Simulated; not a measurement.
# HfS2 (P-3m1): settings compared

One crystal, HfS2, is run at these levels: PBE+D3(BJ), PBEsol+D4, rPW86-PBE; tasks: relaxation of cell and atoms.

All numbers are computed with an electronic-structure code; they aren't measurements. Logs are shortened: lines on timing, memory, paths and dates and some standing lists are left out, and cuts for length are marked.

### Step 1. The crystal as given

The structure is trigonal, space group P-3m1 (No. 164). Conventional cell: a = 3.640 Å, b = 3.640 Å, c = 6.056 Å, α = 90.00°, β = 90.00°, γ = 120.00°. Hf (site symmetry -3m) is surrounded by 6 S at 2.54 Å. Around S (site symmetry 3m) lie 3 Hf at 2.54 Å.

The cell is a database's computed one.

### Step 2. Relaxation of cell and atoms, PBE+D3(BJ)

Contents of input.yaml:

```yaml
crystal:
  lattice:
    - [3.63966418, 0.0, 0.0]
    - [-1.81983209, 3.1520416411, 0.0]
    - [0.0, 0.0, 6.05556247]
  atoms:
    - { symbol: Hf, position: [0.0, 0.0, 0.0] }
    - { symbol: S, position: [0.3333333333, 0.6666666667, 0.23604795] }
    - { symbol: S, position: [0.6666666667, 0.3333333333, 0.76395205] }
hamiltonian:
  xc: pbe
  pseudopotentials: { kind: paw }
  dispersion: d3bj
kpoints:
  mp_grid: { grid: [8, 8, 5] }
scf:
  occupations: { method: fermi_dirac, width: 0.05 }
output:
  forces: true
  stress: true
  write_density: true
  write_potential: true
  elf: true
  volumetric_format: npy
relax:
  f_tol: 0.01
  max_steps: 40
  cell: { stress_tol: 0.05 }
```

Potentials or basis: built-in PAW.

The run is started by

```console
$ dft run input.yaml --threads 2 --pin off --max-ram 5120MiB --backend cpu --events-out ev --progress --plain --runs-dir out
```

Output:

```text
Warning: RAYON_NUM_THREADS=2 ignored (pool sized by the plan → 2); use --threads N
Engine: dft, aarch64-unknown-linux-gnu
Pseudopotentials: kind: paw
Pseudopotential: Hf, paw, valence charge 26, recommended cutoff 420 eV (normal), Hf.paw
Pseudopotential: S, paw, valence charge 6, recommended cutoff 420 eV (normal), S.paw
Functional definition: PBE
  parameter kappa = 0.804
  parameter beta = 0.06672455060314922
  exchange = pbe_x(kappa = kappa, mu = beta*pi^2/3)
  correlation = pbe_c(beta = beta)
Crystal: 3 atoms, lattice volume = 69.472 Å³
Basis set: ecut = 420 eV, 1317 PW (Γ), exchange–correlation on 50×50×90 points (8 copies of the dense FFT grid, shifted against one another)
Bands: 23, of which v1, the nominal top of the filled ones, is band 19 counted from 1 (18 counted from 0)
Symmetry: 12 space group operations
Space group: P-3m1 (ITA 164), of the structure as read, at distance tolerance 4.1e-5 Å
k-points: 40 of 320
Non-local potential: Hf, projectors of the file, l = 0: 3, l = 1: 2, l = 2: 2, l = 3: 3
Non-local potential: S, projectors of the file, l = 0: 2, l = 1: 2, l = 2: 2
PAW form: soft (Blöchl's): semilocal exchange-correlation on the pseudo side does not see the compensation charge
PAW one-centre angular grid: Hf, 590 points (default); XC on 64 Gauss nodes
PAW one-centre angular grid: S, 110 points (default); XC on 64 Gauss nodes
Initial density: superposition of atomic densities (neutral atoms: chi_scale 0, normalization atom), corrected by the library's trained network
Initial wavefunctions: pseudopotential atomic-orbital guess
Functional: x = pbe(κ = 0.804, μ = 0.2195149727645171), c = pbe(β = 0.06672455060314922)
SCF iter   1: F=—  HF=-17531.134423 eV  |F-HF|=—  |Δ(HF+E_count)|=         —  Δρ=1.36e-3  dr2=6.43e-4  ethr=1.77e-3  ⟨swp⟩=5.7  Hψ=3877  notcnv=0
preconditioner: auto → Resta (q_TF=auto, 2.467 Å⁻¹)  ε∞=5.3  [insulator: Δε(μ)=1.197 eV  Ē_g=11.728 eV  σ=0.050 eV  W_gap=1.00  n_scr=22 (ndim 8)  ℏωp=24.4 eV  f_vac=0.109  D(μ)=0.00/eV (n_scr^D=0)  ε∞_Penn≈5.3]
SCF iter   2: F=—  HF=-17531.133872 eV  |F-HF|=—  |Δ(HF+E_count)|=   5.51e-4  Δρ=8.13e-4  dr2=2.60e-4  ethr=1.69e-6  ⟨swp⟩=2.9  Hψ=2035  notcnv=0
SCF iter   3: F=—  HF=-17531.134232 eV  |F-HF|=—  |Δ(HF+E_count)|=   3.60e-4  Δρ=1.70e-4  dr2=4.91e-5  ethr=6.86e-7  ⟨swp⟩=2.0  Hψ=1528  notcnv=0
SCF iter   4: F=—  HF=-17531.134188 eV  |F-HF|=—  |Δ(HF+E_count)|=   4.43e-5  Δρ=1.05e-4  dr2=2.00e-5  ethr=1.29e-7  ⟨swp⟩=2.9  Hψ=1975  notcnv=0
SCF iter   5: F=—  HF=-17531.134194 eV  |F-HF|=—  |Δ(HF+E_count)|=   6.07e-6  Δρ=7.56e-5  dr2=7.23e-6  ethr=5.26e-8  ⟨swp⟩=2.0  Hψ=1490  notcnv=0
SCF iter   6: F=—  HF=-17531.134194 eV  |F-HF|=—  |Δ(HF+E_count)|=   2.51e-7  Δρ=2.13e-5  dr2=4.98e-7  ethr=1.90e-8  ⟨swp⟩=2.0  Hψ=1498  notcnv=0
SCF iter   7: F=-17531.134195 eV  HF=-17531.134195 eV  |F-HF|=3.49e-9  |Δ(HF+E_count)|=   6.81e-7  Δρ=7.10e-6  dr2=6.80e-8  ethr=2.63e-10  ⟨swp⟩=6.9  Hψ=6478  notcnv=0
SCF 1 converged in 7 iterations: F = -17531.134195 eV  dr2 = 6.80e-8
relax step   1: F+E_penalty+E_count = -17531.13419455 eV  Δ(F+E_penalty+E_count) = +0.000e0 eV  max|allowed force component| = 2.283e-1 eV/Å  Δτ_max = 0.0000 Å  P = -0.506 GPa  Ω = 69.472 Å³  (7 SCF iters, dr2 threshold 1.00e-7 eV, accepted)
[... 16 lines left out ...]
relax step   2: F+E_penalty+E_count = -17531.12640370 eV  Δ(F+E_penalty+E_count) = +7.791e-3 eV  max|allowed force component| = 4.917e-1 eV/Å  Δτ_max = 0.1467 Å  P = -0.520 GPa  Ω = 63.700 Å³  energy of the carried Pulay correction = +8.381e-4 eV  (8 SCF iters, dr2 threshold 3.00e-7 eV, rejected (line search))
[... 13 lines left out ...]
relax step   7: F+E_penalty+E_count = -17531.16287600 eV  Δ(F+E_penalty+E_count) = -3.488e-5 eV  max|allowed force component| = 5.375e-4 eV/Å  Δτ_max = 0.0006 Å  P = -0.011 GPa  Ω = 65.004 Å³  energy of the carried Pulay correction = +6.425e-4 eV  (8 SCF iters, accepted)
[... 11 lines left out ...]
relax step   8: F+E_penalty+E_count = -17531.16230773 eV  Δ(F+E_penalty+E_count) = +5.683e-4 eV  max|allowed force component| = 7.375e-4 eV/Å  Δτ_max = 0.0000 Å  P = -0.014 GPa  Ω = 65.004 Å³  stress off target by 1.59e-2 GPa  SCF on the basis re-selected at this cell (its energy is not comparable with the rows above)  (6 SCF iters)
basis re-selected at this cell: Δ(F+E_penalty+E_count) = +5.683e-4 eV, ΔP = -0.003 GPa vs the last step (what re-selecting the basis moved, of the pressure what is left beyond the Pulay correction that the steps carried, after the strain that the cell walked since its last selection, with what the two solves' SCF thresholds leave and, on support functions, any second-order correction that the steps lacked; it is no measure of the basis error at this ecutwfc). The dense FFT grid was sized anew with the basis: this SCF ran on 25×25×40 points, the steps before it on 25×25×45, so part of this shift can come from that change (see relax.cell in the input reference). This SCF's stress stands 1.59e-2 GPa from its target on what of the cell is left free (relax.cell.stress_tol is 5.00e-2 GPa) and its largest allowed force component is 7.38e-4 eV/Å (relax.f_tol is 1.00e-2 eV/Å): within both
SCF converged after 6 iterations
Free energy (F): -17531.162308 eV
Harris-Foulkes:  -17531.162308 eV  (|F-HF|=3.64e-12)
Internal energy: -17531.162303 eV  (E = F + TS)
E sigma→0 (E₀):  -17531.162305 eV
Entropy (-TS):   -0.000005 eV (-0.002 meV/atom)
Fermi energy:    10.064894 eV
--- Per-component energies (eV) ---
  E_band       = -190.994043
  E_kinetic    = 635.132937
  E_local      = -8016.153078  (includes V_loc(G=0)·N_el)
  E_nonlocal   = -1186.769999
  E_hartree    = 3701.539959
  E_xc         = -494.417269
  E_vxc        = -441.233375  (∫ρ·V_xc dr)
  E_paw        = -8127.516372  (= ΣΔE_a)
  E_vpaw       = 1414.949387  (= ΣTr[D̂ρ^β])
  E_aug_tail   = 0.000002  (compensation charges beyond the density's cutoff)
  E_ewald      = -4041.956808
  E_disp       = -1.021675  (pairwise vdW)
  E_smearing   = -0.000005  (= −TS)
  E_closure    = -0.000000  (closes the sum)
  Σ components = -17531.162308   (vs F -17531.162308, Δ=0.00e0)
--- Forces (eV/Å), atoms counted from 1 ---
  atom   1  Hf     0.00000000    -0.00000000     0.00000000
  atom   2  S     -0.00000000     0.00000000     0.00073751
  atom   3  S      0.00000000    -0.00000000    -0.00073751
  max |Σ_I F_I| component: 1.08e-19 eV/Å
--- Stress (GPa, compression-positive) ---
       -0.013430       0.000000      -0.000000
        0.000000      -0.013430      -0.000000
        0.000000      -0.000000      -0.015899
  P = ⅓ Tr σ = -0.0143 GPa (-0.143 kbar)
--- Band table (eV; the first three rows and the last of 40) ---
  k-point 0: bands = ["-52.4666", "-21.1582", "-21.0425", "-21.0425", "-3.6952", "-2.5964", "-2.4243", "-2.4053", "-2.4053", "-2.3955", "-2.3955", "-2.3842", "-1.6939", "4.5786", "6.7433", "6.7433", "9.4745", "9.4745", "9.6520", "11.5019", "11.5019", "12.0579", "14.8123"]
  k-point 1: bands = ["-52.4666", "-21.1584", "-21.0425", "-21.0425", "-3.6096", "-2.6231", "-2.4243", "-2.4053", "-2.4053", "-2.3955", "-2.3955", "-2.3842", "-1.8274", "4.9220", "6.7618", "6.7618", "8.9664", "9.4116", "9.4116", "11.4826", "11.4826", "12.2311", "14.9867"]
  k-point 2: bands = ["-52.4666", "-21.1586", "-21.0425", "-21.0425", "-3.4265", "-2.7103", "-2.4244", "-2.4053", "-2.4053", "-2.3955", "-2.3955", "-2.3842", "-2.0360", "5.6999", "6.7929", "6.7929", "7.8165", "9.3122", "9.3122", "11.4509", "11.4509", "12.3507", "15.2984"]
  k-point 39: bands = ["-52.4588", "-21.2115", "-21.1551", "-21.1127", "-2.5325", "-2.5052", "-2.4118", "-2.4114", "-2.4056", "-2.4016", "-2.3885", "-2.0551", "-1.8242", "5.2337", "5.7708", "6.3343", "7.1394", "7.5827", "7.9180", "11.9344", "12.9877", "13.1464", "15.2545"]
--- Relaxed structure (7 steps of the walk, 5 accepted, 1 SCFs on fresh bases) ---
  F+E_penalty+E_count = -17531.16230773 eV   max|allowed force component| = 7.375e-4 eV/Å   (the final SCF, on the basis selected at the relaxed cell)
  cell:  # Å, volume = 65.0037 Å³
    - [3.6069286416799202, 7.289571544205037e-33, -1.5152022548661895e-17]
    - [-1.8034643208399601, 3.1236918333325097, 7.576011274330945e-18]
    - [-2.5209473883555852e-17, 2.9315647905009347e-33, 5.769426730587755]
  atoms:
    - { symbol: Hf, position: [-3.726420434764874e-34, -6.124688862684689e-35, -1.6564745515732172e-37] }
    - { symbol: S, position: [0.3333333333333333, 0.6666666666666666, 0.2523185303664464] }
    - { symbol: S, position: [0.6666666666666667, 0.3333333333333333, 0.7476814696335535] }
```

It took 17 s on 2 threads of Arm Neoverse V1, shared host; peak memory 0.39 GiB.

What came out:

```
Free energy                            : -17531.1623 eV
Relaxed volume                         : 21.67 Å³/atom
Relaxed cell                           : a = 3.607 Å, b = 3.607 Å, c = 5.769 Å, α = 90.00°, β = 90.00°, γ = 120.00°
Space group after relaxing (to 0.05 Å) : P-3m1 (No. 164)
Energy gained by relaxing              : 9.4 meV/atom
Ionic steps                            : 6
Pressure after relaxing                : 0.0 GPa
Band gap on the k mesh                 : 0.88 eV, indirect (least direct gap 1.81 eV)
```

Step by step:
| step | energy change (eV) | largest force (eV/Å) | volume (Å³) |
| --- | --- | --- | --- |
| 1 | 0.0000 | 0.2283 | 69.47 |
| 2 | -0.0205 | 0.0389 | 67.27 |
| 3 | -0.0282 | 0.0222 | 65.17 |
| 4 | -0.0286 | 0.0070 | 65.08 |
| 5 | -0.0287 | 0.0005 | 65.00 |
| 6 | -0.0281 | 0.0007 | 65.00 |

Final structure:
```yaml
crystal:
  lattice:
    - [3.60693, 0.00000, 0.00000]
    - [-1.80346, 3.12369, 0.00000]
    - [0.00000, 0.00000, 5.76943]
  atoms:
    - { symbol: Hf, position: [0.00000, 0.00000, 0.00000] }
    - { symbol: S, position: [0.33333, 0.66667, 0.25232] }
    - { symbol: S, position: [0.66667, 0.33333, 0.74768] }
```

Levels at points of the mesh, in eV from the valence-band top:
```
            k point  band 15  band 16  band 17  band 18  band 19  band 20  band 21  band 22  band 23
 (0.00, 0.00, 0.00)    -2.91    -2.91    -0.18    -0.18     0.00     1.85     1.85     2.41     5.16
(0.00, -0.50, 0.00)    -2.99    -2.73    -2.60    -2.23    -1.49     1.01     3.97     4.05     6.10
```

Caveat: odd divisions of the mesh miss points on the zone boundary, where band edges often lie, so the gap on the mesh can be too wide; the plane-wave basis is chosen anew once the cell has moved, so the energies of steps on either side of that aren't comparable; spin-orbit coupling is left out, which moves the levels of the heavy elements. Expect the measured gap to be larger: semilocal functionals such as PBE lack the derivative discontinuity.

### Step 3. Relaxation of cell and atoms, PBEsol+D4

Edit input.yaml of step 2 so:

```diff
@@ -10,5 +10,5 @@
 hamiltonian:
-  xc: pbe
+  xc: pbesol
   pseudopotentials: { kind: paw }
-  dispersion: d3bj
+  dispersion: d4
 kpoints:
@@ -20,6 +20,2 @@
   stress: true
-  write_density: true
-  write_potential: true
-  elf: true
-  volumetric_format: npy
 relax:
```

Potentials or basis: built-in PAW.

The run is started by

```console
$ dft run input.yaml --threads 2 --pin off --max-ram 5120MiB --backend cpu --events-out ev --progress --plain --runs-dir out
```

Wall time 13 s (2 threads of Arm Neoverse V1, shared host); peak memory 0.38 GiB.

The run converged. Its results:

- Free energy: -17373.0536 eV
- Relaxed volume: 21.08 Å³/atom
- Relaxed cell: a = 3.573 Å, b = 3.573 Å, c = 5.722 Å, α = 90.00°, β = 90.00°, γ = 120.00°
- Space group after relaxing (to 0.05 Å): P-3m1 (No. 164)
- Energy gained by relaxing: 15.0 meV/atom
- Ionic steps: 6
- Pressure after relaxing: 0.0 GPa
- Band gap on the k mesh: 0.72 eV

The path:
```csv
step,energy change (eV),largest force (eV/Å),volume (Å³)
1,0.0000,0.0111,69.47
2,-0.0097,0.2655,62.31
3,-0.0428,0.0326,64.32
4,-0.0457,0.0107,63.28
5,-0.0458,0.0002,63.25
6,-0.0450,0.0002,63.25
```

Final structure:
```
Hf S
1.0
     3.57273    0.00000    0.00000
    -1.78636    3.09407    0.00000
     0.00000    0.00000    5.72184
Hf S
1 2
Direct
  0.00000 0.00000 0.00000
  0.33333 0.66667 0.25411
  0.66667 0.33333 0.74589
```

Caveat: odd divisions of the mesh miss points on the zone boundary, where band edges often lie, so the gap on the mesh can be too wide; the plane-wave basis is chosen anew once the cell has moved, so the energies of steps on either side of that aren't comparable; spin-orbit coupling is left out, which moves the levels of the heavy elements; the PAW data sets come from PBE, with cores solved anew for the run's functional, which leaves a small shift of forces and pressure.

### Step 4. Relaxation of cell and atoms, rPW86-PBE

Edit input.yaml of step 3 so:

```diff
@@ -10,5 +10,4 @@
 hamiltonian:
-  xc: pbesol
+  xc: { exchange: rpw86, correlation: pbe }
   pseudopotentials: { kind: paw }
-  dispersion: d4
 kpoints:
@@ -20,2 +19,6 @@
   stress: true
+  write_density: true
+  write_potential: true
+  elf: true
+  volumetric_format: npy
 relax:
```

The run is started by

```console
$ dft run input.yaml --threads 2 --pin off --max-ram 5120MiB --backend cpu --events-out ev --progress --plain --runs-dir out
```

Wall time 17 s (2 threads of Arm Neoverse V1, shared host); peak memory 0.4 GiB.

Results (log left out):

- Free energy: -17630.1354 eV
- Relaxed volume: 25.84 Å³/atom
- Relaxed cell: a = 3.710 Å, b = 3.710 Å, c = 6.505 Å, α = 90.00°, β = 90.00°, γ = 120.00°
- Space group after relaxing (to 0.05 Å): P-3m1 (No. 164)
- Energy gained by relaxing: 20.7 meV/atom
- Ionic steps: 8
- Pressure after relaxing: 0.0 GPa
- Band gap on the k mesh: 1.40 eV, indirect (least direct gap 2.03 eV)

Step by step:
| step | energy change (eV) | largest force (eV/Å) | volume (Å³) |
| --- | --- | --- | --- |
| 1 | 0.0000 | 0.4890 | 69.47 |
| 2 | -0.0391 | 0.2312 | 76.15 |
| 3 | -0.0577 | 0.0454 | 74.80 |
| 4 | -0.0593 | 0.0247 | 75.36 |
| 5 | -0.0603 | 0.0190 | 76.24 |
| 6 | -0.0606 | 0.0132 | 77.19 |
| 7 | -0.0606 | 0.0007 | 77.53 |
| 8 | -0.0621 | 0.0012 | 77.53 |

Final structure:
```yaml
crystal:
  lattice:
    - [3.70998, 0.00000, 0.00000]
    - [-1.85499, 3.21293, 0.00000]
    - [0.00000, 0.00000, 6.50466]
  atoms:
    - { symbol: Hf, position: [0.00000, 0.00000, 0.00000] }
    - { symbol: S, position: [0.33333, 0.66667, 0.22181] }
    - { symbol: S, position: [0.66667, 0.33333, 0.77819] }
```

Levels at points of the mesh, in eV from the valence-band top:
| k point | band 15 | band 16 | band 17 | band 18 | band 19 | band 20 | band 21 | band 22 | band 23 |
| --- | --- | --- | --- | --- | --- | --- | --- | --- | --- |
| (0.00, 0.00, 0.00) | -2.53 | -2.53 | -0.19 | 0.00 | 0.00 | 2.09 | 2.09 | 2.74 | 5.16 |
| (0.00, -0.50, 0.00) | -2.65 | -2.25 | -2.07 | -1.37 | -1.06 | 1.49 | 3.90 | 3.91 | 6.18 |

Caveat: odd divisions of the mesh miss points on the zone boundary, where band edges often lie, so the gap on the mesh can be too wide; the plane-wave basis is chosen anew once the cell has moved, so the energies of steps on either side of that aren't comparable; spin-orbit coupling is left out, which moves the levels of the heavy elements; the PAW data sets come from PBE, with cores solved anew for the run's functional, which leaves a small shift of forces and pressure. A k mesh can miss the band edges.

### Step 5. Summary

```csv
level,gap on the mesh (eV),pressure (GPa),relaxed volume (Å³/atom)
PBE+D3(BJ),0.88,0.0,21.67
PBEsol+D4,0.72,0.0,21.08
rPW86-PBE,1.40,0.0,25.84
```

Alike in all rows: task relaxation of cell and atoms; potentials or basis built-in PAW; no spin polarisation; cell relaxed; k mesh 8 × 8 × 5; cutoff (eV) 420; smearing fermi-dirac 0.05 eV.

Caveats: odd divisions of the mesh miss points on the zone boundary, where band edges often lie, so the gap on the mesh can be too wide; the plane-wave basis is chosen anew once the cell has moved, so the energies of steps on either side of that aren't comparable; spin-orbit coupling is left out, which moves the levels of the heavy elements; the PAW data sets come from PBE, with cores solved anew for the run's functional, which leaves a small shift of forces and pressure (some runs).

Absolute energies hang on the potentials; compare differences alone.
